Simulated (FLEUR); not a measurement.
# Mo2N (I4_1/amd) in FLEUR: notebook

Runs on Mo2N. Level: PBE. Tasks: single point.

Everything below comes from runs of FLEUR MaX-R8.1 (later development tree). Logs are shortened: lines on timing, memory, paths and dates and some standing lists are left out, and cuts for length are marked.

### 1 The structure

The structure is tetragonal, space group I4_1/amd (No. 141). Conventional cell: a = 4.200 Å, b = 4.200 Å, c = 8.000 Å, α = 90.00°, β = 90.00°, γ = 90.00°. Around Mo (site symmetry 2mm) lie 3 N at 2.06 to 2.10 Å. N (site symmetry -4m2) is surrounded by 6 Mo at 2.06 to 2.10 Å.

### 2 Single point, PBE

Input file inp.xml:

```xml
<?xml version="1.0" encoding="UTF-8" standalone="no"?>
<fleurInput fleurInputVersion="0.39">
   <comment>
      Mo2N                                                                                                
   </comment>
   <calculationSetup>
      <cutoffs Kmax="4.5" Gmax="22.5" GmaxXC="22.5" numbands="0"/>
      <scfLoop itmax="60" minDistance="0.00001" maxIterBroyd="15" imix="Anderson" alpha="0.05" precondParam="0.0" spinf="2.0" sdNocoIR="T"/>
      <coreElectrons ctail="T" frcor="F" kcrel="0" coretail_lmax="0"/>
      <xcFunctional name="pbe" relativisticCorrections="F"/>
      <magnetism jspins="1"/>
      <soc l_soc="F" theta="0.0" phi="0.0" spav="F"/>
      <expertModes spex="0" secvar="F"/>
      <geometryOptimization l_f="F" forcealpha="1.0" forcemix="BFGS" epsdisp="0.00001" epsforce="0.00001"/>
      <ldaU l_linMix="F" mixParam="0.05" spinf="1.0"/>
   </calculationSetup>
   <cell>
      <bzIntegration valenceElectrons="66.0" mode="hist" fermiSmearingEnergy="0.00183747">
         <kPointListSelection listName="default-1"/>
         <!-- k-points included here -->
         <xi:include xmlns:xi="http://www.w3.org/2001/XInclude" href="kpts.xml"> </xi:include>
      </bzIntegration>
      <!-- symmetry operations included here -->
      <xi:include xmlns:xi="http://www.w3.org/2001/XInclude" href="sym.xml"> </xi:include>
      <bulkLattice scale="1.0">
         <bravaisMatrix>
            <row-1>   -3.9684248616600000     3.9684248616600000     7.5589044983999996</row-1>
            <row-2>    3.9684248616600000    -3.9684248616600000     7.5589044983999996</row-2>
            <row-3>    3.9684248616600000     3.9684248616600000    -7.5589044983999996</row-3>
         </bravaisMatrix>
[... 18 lines left out ...]
         <lo type="SCLO" l="3" n="4" eDeriv="2"/>
      </species>
      <species name="Nitrogen (N)" element="N" atomicNumber="7">
         <mtSphere radius="1.41" gridPoints="471" logIncrement="0.022"/>
         <atomicCutoffs lmax="5" lnonsphr="3"/>
         <electronConfig flipSpins="F">
            <coreConfig>(1s1/2)</coreConfig>
            <valenceConfig>(2s1/2) (2p1/2) (2p3/2)</valenceConfig>
            <stateOccupation state="(2p1/2)" spinUp="0.500000" spinDown="0.500000"/>
            <stateOccupation state="(2p3/2)" spinUp="1.000000" spinDown="1.000000"/>
         </electronConfig>
         <energyParameters s="2" p="2" d="3" f="4"/>
         <lo type="SCLO" l="0" n="2" eDeriv="2"/>
         <lo type="SCLO" l="1" n="2" eDeriv="2"/>
         <lo type="SCLO" l="2" n="3" eDeriv="2"/>
      </species>
   </atomSpecies>
   <atomGroups>
      <atomGroup species="Molybdenum (Mo)">
         <relPos label="                   1">-.1330000000 -.3830000000 -1.000/4.000</relPos>
         <relPos label="                   2">-.3830000000 -.1330000000 1.000/4.000</relPos>
         <relPos label="                   3">.1330000000 .3830000000 1.000/4.000</relPos>
         <relPos label="                   4">.3830000000 .1330000000 -1.000/4.000</relPos>
         <force calculate="T" relaxXYZ="TTT"/>
      </atomGroup>
      <atomGroup species="Nitrogen (N)">
         <relPos label="                   5">-1.000/8.000 1.000/8.000 1.000/4.000</relPos>
         <relPos label="                   6">1.000/8.000 -1.000/8.000 -1.000/4.000</relPos>
         <force calculate="T" relaxXYZ="TTT"/>
      </atomGroup>
   </atomGroups>
   <output dos="F" band="F" slice="F">
      <checks vchk="F" cdinf="F"/>
      <bandDOS minEnergy="-.5*Htr" maxEnergy="0.5*Htr" sigma="0.015" storeEVData="T"/>
      <vacuumDOS vacdos="F" integ="F" star="F" nstars="0" locx1="0.0" locy1="0.0" locx2="0.0" locy2="0.0" nstm="0" tworkf="0.0"/>
      <unfoldingBand unfoldBand="F" supercellX="1" supercellY="1" supercellZ="1"/>
      <plotting iplot="0" polar="F">
         <plot TwoD="T" vec1="  1.0  0.0  0.0" vec2="  0.0  1.0  0.0" vec3="  0.0  0.0  1.0" zero="  0.0  0.0  0.0" file="plot"/>
      </plotting>
      <chargeDensitySlicing numkpt="0" minEigenval="0.0" maxEigenval="0.0" nnne="0" pallst="F"/>
      <specialOutput eonly="F"/>
      <moessbauerParams electricFieldGradient="T" isomerShift="T" coreHyperfine="T" valenceHyperfine="T"/>
      <magneticCircularDichroism mcd="F" energyLo="-10.0" energyUp="0.0"/>
   </output>
  <!-- We include the file relax.xml here to enable relaxations (see documentation) -->
  <xi:include xmlns:xi="http://www.w3.org/2001/XInclude" href="relax.xml"> <xi:fallback/> </xi:include>
</fleurInput>
```

Input file crystal.txt:

```
Mo2N
&input cartesian=F /
-2.1000000000  2.1000000000  4.0000000000
2.1000000000  -2.1000000000  4.0000000000
2.1000000000  2.1000000000  -4.0000000000
1.8897261246
1.0 1.0 1.0

6
42 0.7420000000  0.7420000000  0.0000000000
42 0.4920000000  0.9920000000  0.5000000000
42 0.0080000000  0.5080000000  0.5000000000
42 0.2580000000  0.2580000000  0.0000000000
7 0.7500000000  0.2500000000  0.5000000000
7 0.0000000000  0.0000000000  0.0000000000

&kpt div1=9 div2=9 div3=9 gamma=T /
```

Potentials or basis: all-electron, FLAPW.

On the command line:

```bash
inpgen -f crystal.txt -profile moderate
# inp.xml edited to the form shown
fleur_MPI
```

Output:

```text
Welcome to FLEUR        (www.flapw.de)
      MaX-Release 8.1          (www.max-centre.eu)

 ========== k-point set info ==========
 Selected k-point list: default-1
 k-point list type: mesh
 9 x 9 x 9
 Number of k points: 75

 ------------Calculation Setup---------------------------
 Number of MPI-tasks      :            1
 Number of PE/node        :            1
 Number of OMP-threads    :            1
 Most efficient MPI parallelization for:
           1           3           5          15          25          75
 Additional eigenvalue parallelization possible
 Number of basis functions:          965
 Approximate size of matrices (H+S) per k-point:         0.014 GB
 --------------------------------------------------------
 Iteration:     1   Distance:      28.60984298 me/bohr^3
 Iteration:     2   Distance:      24.01124413 me/bohr^3
 Iteration:     3   Distance:       8.57186079 me/bohr^3
 Iteration:     4   Distance:      10.23550995 me/bohr^3
 Iteration:     5   Distance:       2.68546602 me/bohr^3
 Iteration:     6   Distance:       1.80654238 me/bohr^3
 Iteration:     7   Distance:       0.64215355 me/bohr^3
 Iteration:     8   Distance:       0.10747278 me/bohr^3
 Iteration:     9   Distance:       0.07668638 me/bohr^3
 Iteration:    10   Distance:       0.02497337 me/bohr^3
 Iteration:    11   Distance:       0.02520398 me/bohr^3
 Iteration:    12   Distance:       0.00297332 me/bohr^3
 Iteration:    13   Distance:       0.00078230 me/bohr^3
 Iteration:    14   Distance:       0.00036469 me/bohr^3
 Iteration:    15   Distance:       0.00005419 me/bohr^3
 Iteration:    16   Distance:       0.00004957 me/bohr^3
 Iteration:    17   Distance:       0.00002100 me/bohr^3
 Iteration:    18   Distance:       0.00001041 me/bohr^3
 Iteration:    19   Distance:       0.00000854 me/bohr^3

 ********************************************************************
 Run finished successfully
 Stop message:
   all done
 ********************************************************************
```

It took 6.5 min on 1 thread of Arm Neoverse V2, shared host; peak memory 0.21 GiB.

What came out:

```
Free energy                                           : -443761.6101 eV
Band gap on the k mesh                                : none (metal or under the smearing width)
Valence electrons inside the program's atomic spheres : Mo 11.20; N 3.39 (radii Mo 2.17, N 1.41 bohr)
```

Core levels (eV from the Fermi level):
| atom | levels |
| --- | --- |
| 1 Mo | 1s1/2 -19810.4, 2s1/2 -2795.2, 2p1/2 -2571.2, 2p3/2 -2464.6, 3s1/2 -473.7, 3p1/2 -388.4, 3p3/2 -370.9, 3d3/2 -220.2, 3d5/2 -216.9 |
| 2 Mo | 1s1/2 -19810.4, 2s1/2 -2795.2, 2p1/2 -2571.2, 2p3/2 -2464.6, 3s1/2 -473.7, 3p1/2 -388.4, 3p3/2 -370.9, 3d3/2 -220.2, 3d5/2 -216.9 |
| 3 Mo | 1s1/2 -19810.4, 2s1/2 -2795.2, 2p1/2 -2571.2, 2p3/2 -2464.6, 3s1/2 -473.7, 3p1/2 -388.4, 3p3/2 -370.9, 3d3/2 -220.2, 3d5/2 -216.9 |
| 4 Mo | 1s1/2 -19810.4, 2s1/2 -2795.2, 2p1/2 -2571.2, 2p3/2 -2464.6, 3s1/2 -473.7, 3p1/2 -388.4, 3p3/2 -370.9, 3d3/2 -220.2, 3d5/2 -216.9 |
| 5 N | 1s1/2 -378.4 |
| 6 N | 1s1/2 -378.4 |

### 3 Single point, PBE

Changes to inp.xml since step 2:

```diff
@@ -6,3 +6,3 @@
    <calculationSetup>
-      <cutoffs Kmax="4.5" Gmax="22.5" GmaxXC="22.5" numbands="0"/>
+      <cutoffs Kmax="5.0" Gmax="25.0" GmaxXC="25.0" numbands="0"/>
       <scfLoop itmax="60" minDistance="0.00001" maxIterBroyd="15" imix="Anderson" alpha="0.05" precondParam="0.0" spinf="2.0" sdNocoIR="T"/>
@@ -35,3 +35,3 @@
          <mtSphere radius="2.17" gridPoints="725" logIncrement="0.017"/>
-         <atomicCutoffs lmax="8" lnonsphr="6"/>
+         <atomicCutoffs lmax="11" lnonsphr="8"/>
          <electronConfig flipSpins="F">
@@ -52,3 +52,3 @@
          <mtSphere radius="1.41" gridPoints="471" logIncrement="0.022"/>
-         <atomicCutoffs lmax="5" lnonsphr="3"/>
+         <atomicCutoffs lmax="7" lnonsphr="5"/>
          <electronConfig flipSpins="F">
```

crystal.txt is that of step 2.

Potentials or basis: all-electron, FLAPW.

On the command line:

```bash
inpgen -f crystal.txt -profile precise
# inp.xml edited to the form shown
fleur_MPI
```

Output:

```text
Welcome to FLEUR        (www.flapw.de)
      MaX-Release 8.1          (www.max-centre.eu)

 ========== k-point set info ==========
 Selected k-point list: default-1
 k-point list type: mesh
 9 x 9 x 9
 Number of k points: 75

 ------------Calculation Setup---------------------------
 Number of MPI-tasks      :            1
 Number of PE/node        :            1
 Number of OMP-threads    :            1
 Most efficient MPI parallelization for:
           1           3           5          15          25          75
 Additional eigenvalue parallelization possible
 Number of basis functions:         1235
 Approximate size of matrices (H+S) per k-point:         0.023 GB
 --------------------------------------------------------
 Iteration:     1   Distance:      28.69897814 me/bohr^3
 Iteration:     2   Distance:      24.08137005 me/bohr^3
 Iteration:     3   Distance:       8.57219702 me/bohr^3
 Iteration:     4   Distance:      10.28014282 me/bohr^3
 Iteration:     5   Distance:       2.69748300 me/bohr^3
 Iteration:     6   Distance:       1.80301279 me/bohr^3
 Iteration:     7   Distance:       0.64245277 me/bohr^3
 Iteration:     8   Distance:       0.10906638 me/bohr^3
 Iteration:     9   Distance:       0.07731927 me/bohr^3
 Iteration:    10   Distance:       0.02512054 me/bohr^3
 Iteration:    11   Distance:       0.02564114 me/bohr^3
 Iteration:    12   Distance:       0.00297387 me/bohr^3
 Iteration:    13   Distance:       0.00086541 me/bohr^3
 Iteration:    14   Distance:       0.00036578 me/bohr^3
 Iteration:    15   Distance:       0.00005388 me/bohr^3
 Iteration:    16   Distance:       0.00004932 me/bohr^3
 Iteration:    17   Distance:       0.00002196 me/bohr^3
 Iteration:    18   Distance:       0.00000947 me/bohr^3

 ********************************************************************
 Run finished successfully
 Stop message:
   all done
 ********************************************************************
```

It took 15 min on 1 thread of Arm Neoverse V2, shared host; peak memory 0.27 GiB.

Results:

- Free energy: -443761.7516 eV
- Band gap on the k mesh: none (metal or under the smearing width)
- Valence electrons inside the program's atomic spheres: Mo 11.20; N 3.40 (radii Mo 2.17, N 1.41 bohr)

Levels at points of the mesh, in eV from the Fermi level:
| k point | band 30 | band 31 | band 32 | band 33 | band 34 | band 35 | band 36 | band 37 |
| --- | --- | --- | --- | --- | --- | --- | --- | --- |
| (0.00, 0.00, 0.00) | -1.59 | -0.86 | -0.86 | -0.67 | -0.67 | -0.28 | 0.27 | 1.79 |

Core levels (eV from the Fermi level):
```
atom                                                                                                                             levels
1 Mo  1s1/2 -19810.4, 2s1/2 -2795.2, 2p1/2 -2571.2, 2p3/2 -2464.6, 3s1/2 -473.7, 3p1/2 -388.4, 3p3/2 -370.9, 3d3/2 -220.2, 3d5/2 -216.9
2 Mo  1s1/2 -19810.4, 2s1/2 -2795.2, 2p1/2 -2571.2, 2p3/2 -2464.6, 3s1/2 -473.7, 3p1/2 -388.4, 3p3/2 -370.9, 3d3/2 -220.2, 3d5/2 -216.9
3 Mo  1s1/2 -19810.4, 2s1/2 -2795.2, 2p1/2 -2571.2, 2p3/2 -2464.6, 3s1/2 -473.7, 3p1/2 -388.4, 3p3/2 -370.9, 3d3/2 -220.2, 3d5/2 -216.9
4 Mo  1s1/2 -19810.4, 2s1/2 -2795.2, 2p1/2 -2571.2, 2p3/2 -2464.6, 3s1/2 -473.7, 3p1/2 -388.4, 3p3/2 -370.9, 3d3/2 -220.2, 3d5/2 -216.9
 5 N                                                                                                                       1s1/2 -378.3
 6 N                                                                                                                       1s1/2 -378.3
```

### 4 Single point, PBE

Changes to inp.xml since step 3:

```diff
@@ -6,3 +6,3 @@
    <calculationSetup>
-      <cutoffs Kmax="5.0" Gmax="25.0" GmaxXC="25.0" numbands="0"/>
+      <cutoffs Kmax="5.11" Gmax="15.8" GmaxXC="15.8" numbands="0"/>
       <scfLoop itmax="60" minDistance="0.00001" maxIterBroyd="15" imix="Anderson" alpha="0.05" precondParam="0.0" spinf="2.0" sdNocoIR="T"/>
@@ -35,3 +35,3 @@
          <mtSphere radius="2.17" gridPoints="725" logIncrement="0.017"/>
-         <atomicCutoffs lmax="11" lnonsphr="8"/>
+         <atomicCutoffs lmax="9" lnonsphr="9"/>
          <electronConfig flipSpins="F">
@@ -52,3 +52,3 @@
          <mtSphere radius="1.41" gridPoints="471" logIncrement="0.022"/>
-         <atomicCutoffs lmax="7" lnonsphr="5"/>
+         <atomicCutoffs lmax="8" lnonsphr="8"/>
          <electronConfig flipSpins="F">
```

crystal.txt is that of step 3.

Potentials or basis: all-electron, FLAPW.

On the command line:

```bash
inpgen -f crystal.txt -profile fastHighL
# inp.xml edited to the form shown
fleur_MPI
```

Output:

```text
Welcome to FLEUR        (www.flapw.de)
      MaX-Release 8.1          (www.max-centre.eu)

 ========== k-point set info ==========
 Selected k-point list: default-1
 k-point list type: mesh
 9 x 9 x 9
 Number of k points: 75

 ------------Calculation Setup---------------------------
 Number of MPI-tasks      :            1
 Number of PE/node        :            1
 Number of OMP-threads    :            1
 Most efficient MPI parallelization for:
           1           3           5          15          25          75
 Additional eigenvalue parallelization possible
 Number of basis functions:         1310
 Approximate size of matrices (H+S) per k-point:         0.026 GB
 --------------------------------------------------------
 Iteration:     1   Distance:      28.70665522 me/bohr^3
 Iteration:     2   Distance:      24.08728822 me/bohr^3
 Iteration:     3   Distance:       8.57052267 me/bohr^3
 Iteration:     4   Distance:      10.28222884 me/bohr^3
 Iteration:     5   Distance:       2.69889193 me/bohr^3
 Iteration:     6   Distance:       1.81321640 me/bohr^3
 Iteration:     7   Distance:       0.64226017 me/bohr^3
 Iteration:     8   Distance:       0.10919421 me/bohr^3
 Iteration:     9   Distance:       0.07752473 me/bohr^3
 Iteration:    10   Distance:       0.02518634 me/bohr^3
 Iteration:    11   Distance:       0.02540082 me/bohr^3
 Iteration:    12   Distance:       0.00297272 me/bohr^3
 Iteration:    13   Distance:       0.00086736 me/bohr^3
 Iteration:    14   Distance:       0.00036644 me/bohr^3
 Iteration:    15   Distance:       0.00005368 me/bohr^3
 Iteration:    16   Distance:       0.00004911 me/bohr^3
 Iteration:    17   Distance:       0.00002219 me/bohr^3
 Iteration:    18   Distance:       0.00000919 me/bohr^3

 ********************************************************************
 Run finished successfully
 Stop message:
   all done
 ********************************************************************
```

Wall time 17 min (1 thread of Arm Neoverse V2, shared host); peak memory 0.15 GiB.

Results:

```yaml
Free_energy: -443761.7652 eV
Band_gap_on_the_k_mesh: none (metal or under the smearing width)
Valence_electrons_inside_the_program's_atomic_spheres: Mo 11.20; N 3.40 (radii Mo 2.17, N 1.41 bohr)
```

Core levels (eV from the Fermi level):
```tsv
atom	levels
1 Mo	1s1/2 -19810.4, 2s1/2 -2795.2, 2p1/2 -2571.2, 2p3/2 -2464.6, 3s1/2 -473.7, 3p1/2 -388.4, 3p3/2 -370.9, 3d3/2 -220.2, 3d5/2 -216.9
2 Mo	1s1/2 -19810.4, 2s1/2 -2795.2, 2p1/2 -2571.2, 2p3/2 -2464.6, 3s1/2 -473.7, 3p1/2 -388.4, 3p3/2 -370.9, 3d3/2 -220.2, 3d5/2 -216.9
3 Mo	1s1/2 -19810.4, 2s1/2 -2795.2, 2p1/2 -2571.2, 2p3/2 -2464.6, 3s1/2 -473.7, 3p1/2 -388.4, 3p3/2 -370.9, 3d3/2 -220.2, 3d5/2 -216.9
4 Mo	1s1/2 -19810.4, 2s1/2 -2795.2, 2p1/2 -2571.2, 2p3/2 -2464.6, 3s1/2 -473.7, 3p1/2 -388.4, 3p3/2 -370.9, 3d3/2 -220.2, 3d5/2 -216.9
5 N	1s1/2 -378.3
6 N	1s1/2 -378.3
```

### 5 The runs side by side

```csv
inpgen profile,gmax,lmax,lnonsphr,kmax,gap on the mesh (eV)
moderate,22.5 1/bohr,"Mo 8, N 5","Mo 6, N 3",4.5 1/bohr,none
precise,25 1/bohr,"Mo 11, N 7","Mo 8, N 5",5 1/bohr,none
-,15.8 1/bohr,"Mo 9, N 8","Mo 9, N 8",5.11 1/bohr,none
```

Alike in all rows: task single point; level PBE; potentials or basis all-electron, FLAPW; no spin polarisation; cell as given; k mesh 9 × 9 × 9; smearing fermi-dirac 0.05 eV.

Every run on the cell as given and a fine mesh finds a metal.

Compare energies only between runs with the same functional and basis.
